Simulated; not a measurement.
The cell comes from COD entry 1522067, which wasn't checked; take it as a given geometry.

MnPd: DFT, LDA, PAW with the program's default frozen-core files, scalar-relativistic. What sets it apart from a plain run of this crystal: functional lda.

```yaml
crystal:
  lattice:
    - [2.877, 0.0, 0.0]
    - [0.0, 2.877, 0.0]
    - [0.0, 0.0, 3.585]
  atoms:
    - { symbol: Mn, position: [0.0, 0.0, 0.0], spin: 4.0 }
    - { symbol: Pd, position: [0.5, 0.5, 0.5] }
magnetization:
  spin_polarized: true
kpoints:
  mp_grid: { grid: [11, 11, 9] }
  band_path:
    path:
      - [0.0, 0.0, 0.0]
      - [0.0, 0.5, 0.0]
      - [0.5, 0.5, 0.0]
      - [0.0, 0.0, 0.0]
      - [0.0, 0.0, 0.5]
      - [0.0, 0.5, 0.5]
      - [0.5, 0.5, 0.5]
      - [0.0, 0.0, 0.5]
      - [0.0, 0.5, 0.0]
    npoints: 5
scf:
  occupations: { method: fermi_dirac, width: 0.03 }
hamiltonian:
  xc: lda
  pseudopotentials: { kind: paw }
output:
  forces: true
  stress: true
  eigenvalues: true
  efg: { contact_densities: true }
```

Output:

```
Pd: output.efg is read without spin–orbit coupling, which moves field gradients at and beside such atoms by some per cent and up to a factor of two; PAW files take it under magnetization.noncollinear and magnetization.spin_orbit
Engine: dft
Pseudopotentials: kind: paw
Pseudopotential: Mn, paw, valence charge 15, recommended cutoff 420 eV (normal)
Pseudopotential: Pd, paw, valence charge 18, recommended cutoff 420 eV (normal)
Functional definition: SPW92
  exchange = slater_x
  correlation = pw_c
Crystal: 2 atoms, lattice volume = 29.674 Å³
Basis set: ecut = 420 eV, 575 PW (Γ)
Bands: 23, of which v1, the nominal top of the filled ones, is band 17 counted from 1 (16 counted from 0)
Symmetry: 16 space group operations
Space group: P4/mmm (ITA 123), of the structure as read, at distance tolerance 3.1e-5 Å
Magnetic group: BNS 123.339 (UNI 999), of the structure as read, at distance tolerance 3.1e-5 Å
k-points: 105 of 1089
Non-local potential: Mn, projectors of the file, l = 0: 3, l = 1: 2, l = 2: 3, l = 3: 1
Non-local potential: Pd, projectors of the file, l = 0: 2, l = 1: 2, l = 2: 2, l = 3: 1
PAW form: soft (Blöchl's): semilocal exchange-correlation on the pseudo side does not see the compensation charge
PAW frozen core: Mn, regenerated for the run's functional, and the local potential with it (the file was generated under x = pbe(κ = 0.804, μ = 0.2195149727645171), c = pbe(β = 0.06672455060314922))
PAW frozen core: Pd, regenerated for the run's functional, and the local potential with it (the file was generated under x = pbe(κ = 0.804, μ = 0.2195149727645171), c = pbe(β = 0.06672455060314922))
PAW one-centre angular grid: Mn, 590 points (default); XC on 64 Gauss nodes
PAW one-centre angular grid: Pd, 590 points (default); XC on 64 Gauss nodes
Initial density: superposition of atomic densities (chi_scale 0.1, normalization cell)
Starting moments: Σ|m| = 4 μB on 1 of 2 sites
Initial wavefunctions: pseudopotential atomic-orbital guess
Functional: x = slater, c = lda
SCF iter   1: F=—  HF=-10688.018729 eV  |F-HF|=—  |Δ(HF+E_count)|=         —  Δρ=1.52e-1 (↑1.16e-1 ↓1.52e-1)  dr2=2.70e1  dr2_m=7.66e-1  M=3.031 μB ∫|m|=3.101 μB  β_m=0.30  ethr=3.10e-3  ⟨swp⟩=5.2  Hψ=18274  notcnv=0
Mixer restart at iter 1: flushing history
preconditioner: auto → none  [metal: Δε(μ)=0.001 eV  Ē_g=8.034 eV  σ=0.030 eV  W_gap=0.01  n_scr=6 (ndim 8)  ℏωp=28.1 eV  f_vac=0.000  D(μ)=3.37/eV (n_scr^D=40)  sad-step TF]
SCF iter   2: F=—  HF=-10685.872132 eV  |F-HF|=—  |Δ(HF+E_count)|=    2.15e0  Δρ=5.47e-2 (↑2.58e-2 ↓5.47e-2)  dr2=2.47e0  dr2_m=1.17e-1  M=4.031 μB ∫|m|=4.064 μB  β_m=0.35  ethr=3.10e-3  ⟨swp⟩=2.9  Hψ=10873  notcnv=0  defer=225
SCF iter   3: F=—  HF=-10685.604120 eV  |F-HF|=—  |Δ(HF+E_count)|=   2.68e-1  Δρ=2.84e-2 (↑2.84e-2 ↓2.45e-2)  dr2=9.60e-2  dr2_m=1.33e-1  M=4.244 μB ∫|m|=4.279 μB  β_m=0.49  ethr=3.10e-3  ⟨swp⟩=2.2  Hψ=8407  notcnv=0  defer=265
SCF iter   4: F=—  HF=-10685.636739 eV  |F-HF|=—  |Δ(HF+E_count)|=   3.26e-2  Δρ=1.90e-2 (↑1.30e-2 ↓1.90e-2)  dr2=2.58e-1  dr2_m=1.60e-2  M=4.241 μB ∫|m|=4.280 μB  β_m=0.39  ethr=2.91e-4  ⟨swp⟩=2.7  Hψ=10043  notcnv=0  defer=282
SCF iter   5: F=—  HF=-10685.594225 eV  |F-HF|=—  |Δ(HF+E_count)|=   4.25e-2  Δρ=9.71e-3 (↑9.56e-3 ↓9.71e-3)  dr2=1.66e-2  dr2_m=2.30e-2  M=4.276 μB ∫|m|=4.317 μB  β_m=0.44  ethr=2.91e-4  ⟨swp⟩=2.7  Hψ=8843  notcnv=0  defer=282
SCF iter   6: F=—  HF=-10685.593779 eV  |F-HF|=—  |Δ(HF+E_count)|=         —  Δρ=6.65e-3 (↑6.65e-3 ↓6.06e-3)  dr2=3.49e-3  dr2_m=1.04e-2  M=4.282 μB ∫|m|=4.327 μB  β_m=0.44  ethr=5.02e-5  ⟨swp⟩=1.7  Hψ=5517  notcnv=0  defer=282
Mixer restart at iter 6: flushing history
SCF iter   7: F=—  HF=-10685.591873 eV  |F-HF|=—  |Δ(HF+E_count)|=   1.91e-3  Δρ=4.04e-3 (↑4.04e-3 ↓3.61e-3)  dr2=1.45e-3  dr2_m=3.49e-3  M=4.279 μB ∫|m|=4.325 μB  β_m=0.62  ethr=1.06e-5  ⟨swp⟩=2.0  Hψ=7394  notcnv=0  defer=282
SCF iter   8: F=—  HF=-10685.593610 eV  |F-HF|=—  |Δ(HF+E_count)|=   1.74e-3  Δρ=2.80e-3 (↑2.80e-3 ↓2.03e-3)  dr2=7.39e-3  dr2_m=1.31e-4  M=4.274 μB ∫|m|=4.322 μB  β_m=0.48  ethr=4.40e-6  ⟨swp⟩=2.1  Hψ=9481  notcnv=0  defer=285
SCF iter   9: F=—  HF=-10685.592126 eV  |F-HF|=—  |Δ(HF+E_count)|=   1.48e-3  Δρ=6.15e-4 (↑6.15e-4 ↓4.30e-4)  dr2=1.08e-4  dr2_m=5.53e-5  M=4.277 μB ∫|m|=4.325 μB  β_m=0.53  ethr=4.40e-6  ⟨swp⟩=2.2  Hψ=8906  notcnv=0  defer=287
SCF iter  10: F=—  HF=-10685.592202 eV  |F-HF|=—  |Δ(HF+E_count)|=   7.62e-5  Δρ=3.06e-4 (↑1.23e-4 ↓3.06e-4)  dr2=3.46e-5  dr2_m=9.86e-6  M=4.275 μB ∫|m|=4.323 μB  β_m=0.54  ethr=3.27e-7  ⟨swp⟩=2.3  Hψ=7547  notcnv=0  defer=286
SCF iter  11: F=—  HF=-10685.592211 eV  |F-HF|=—  |Δ(HF+E_count)|=   8.97e-6  Δρ=9.58e-5 (↑5.66e-5 ↓9.58e-5)  dr2=8.80e-7  dr2_m=1.52e-6  M=4.275 μB ∫|m|=4.323 μB  β_m=0.68  ethr=1.05e-7  ⟨swp⟩=2.0  Hψ=6389  notcnv=0  defer=286
SCF iter  12: F=—  HF=-10685.592213 eV  |F-HF|=—  |Δ(HF+E_count)|=   1.95e-6  Δρ=2.64e-5 (↑2.64e-5 ↓9.76e-6)  dr2=1.77e-7  dr2_m=6.30e-8  M=4.274 μB ∫|m|=4.323 μB  β_m=0.73  ethr=2.67e-9  ⟨swp⟩=2.1  Hψ=7179  notcnv=0  defer=286
SCF iter  13: F=-10685.592213 eV  HF=-10685.592213 eV  |F-HF|=1.97e-9  |Δ(HF+E_count)|=   5.45e-8  Δρ=3.14e-6 (↑9.69e-7 ↓3.14e-6)  dr2=2.60e-9  dr2_m=9.52e-10  M=4.274 μB ∫|m|=4.323 μB  ethr=3.03e-10  ⟨swp⟩=6.1  Hψ=18124  notcnv=0
SCF 1 converged in 13 iterations: F = -10685.592213 eV  dr2 = 2.60e-9
  greatest PAW one-centre occupation: 1.003 electrons in one spin orbital (limit 2), on the Mn atom at site 0 (counted from 0), in its partial waves of l = 1
NSCF: frozen V_eff on 41 k-points
SCF converged after 13 iterations
Magnetization: 4.2742 μB (18.6371 up, 14.3629 down)
Absolute magnetization: 4.3232 μB (∫|ρ↑−ρ↓|, with the PAW one-centre terms)
Spin contamination: 0.0818 ħ² per cell (⟨S²⟩ above its minimum at these occupations)
Per-site moments (μB) at R_I (Å): [(3.78834277845039, 1.1184472353411168), (0.3508509321888728, 1.1184472353411168)]
Free energy (F): -10685.592213 eV
Harris-Foulkes:  -10685.592213 eV  (|F-HF|=1.97e-9)
Internal energy: -10685.587730 eV  (E = F + TS)
E sigma→0 (E₀):  -10685.589971 eV
Entropy (-TS):   -0.004483 eV (-2.241 meV/atom)
Fermi energy:    17.052378 eV
--- Per-component energies (eV) ---
  E_band       = -398.760931
  E_kinetic    = 814.164268
  E_local      = -3702.171537  (includes V_loc(G=0)·N_el)
  E_nonlocal   = 474.182276
  E_hartree    = 1502.485262
  E_xc         = -279.045319
  E_vxc        = -354.633998  (∫ρ·V_xc dr)
  E_paw        = -4868.379228  (= ΣΔE_a)
  E_vpaw       = -635.270587  (= ΣTr[D̂ρ^β])
  E_aug_tail   = 0.000185  (compensation charges beyond the density's cutoff)
  E_ewald      = -4627.888324
  E_core_change = 1.064687  (= ΣΔE_core)
  E_smearing   = -0.004483  (= −TS)
  E_closure    = -0.000000  (closes the sum)
  Σ components = -10685.592213   (vs F -10685.592213, Δ=0.00e0)
--- Forces (eV/Å), atoms counted from 1 ---
  atom   1  Mn    -0.00000000     0.00000000     0.00000000
  atom   2  Pd     0.00000000     0.00000000     0.00000000
  max |Σ_I F_I| component: 1.85e-29 eV/Å
--- Stress (GPa, compression-positive) ---
       -9.682582       0.000000       0.000000
        0.000000      -9.682582       0.000000
        0.000000       0.000000     -12.836173
  P = ⅓ Tr σ = -10.7338 GPa (-107.338 kbar)
--- PAW observables at the nuclei: V_zz in 10²¹ V/m², potentials from the cell's mean, atoms counted from 1 ---
  atom   1  Mn V_zz =    -0.819750   η = 0.0000   by run symmetry: allowed
            electrostatic potential = -3036.738644 V   contact ρ = 87279.453330 e/Å³   contact ρ_s (e/Å³): all electrons -3.335642, valence +4.874701
  atom   2  Pd V_zz =    +2.657612   η = 0.0000   by run symmetry: allowed
            electrostatic potential = -7251.917429 V   contact ρ = 862112.514067 e/Å³   contact ρ_s (e/Å³): all electrons -6.114230, valence -5.174230
--- Band table (eV; the first three rows and the last of 210) ---
  k-point 0 ↑: bands = ["-67.5599", "-63.2301", "-33.3750", "-33.2698", "-33.2698", "-32.2937", "-32.2789", "-32.2789", "9.0283", "11.6418", "11.8440", "13.8254", "13.8254", "14.6734", "14.8471", "15.6849", "16.2934", "16.5686", "16.5686", "20.7617", "27.2418", "27.2418", "27.7971"]
  k-point 1 ↑: bands = ["-67.5599", "-63.2301", "-33.3737", "-33.2689", "-33.2689", "-32.2972", "-32.2798", "-32.2798", "9.1966", "11.7080", "11.9056", "13.8710", "13.8710", "14.5875", "14.8864", "15.6364", "16.2473", "16.4323", "16.4323", "19.9474", "27.5649", "27.5649", "28.7828"]
  k-point 2 ↑: bands = ["-67.5597", "-63.2301", "-33.3703", "-33.2667", "-33.2667", "-32.3059", "-32.2820", "-32.2820", "9.6852", "11.8753", "12.0812", "14.0074", "14.0074", "14.3506", "14.9999", "15.4999", "16.0791", "16.0791", "16.1162", "18.3042", "28.4729", "28.4729", "30.8447"]
  k-point 104 ↓: bands = ["-67.2474", "-59.2406", "-33.0912", "-33.0909", "-33.0448", "-28.5088", "-28.5086", "-28.4313", "12.5586", "13.0904", "13.1291", "15.1536", "16.0415", "16.1317", "16.4066", "16.9400", "19.0258", "19.7473", "23.6888", "24.5837", "24.8600", "26.0907", "26.1896"]
```

Other magnetic orders may lie lower; this is the state that the run reached.

Time and hardware: the run behind this (2 atoms in its input) took 13 s of wall time on one thread (processor not recorded). The program was a development build.
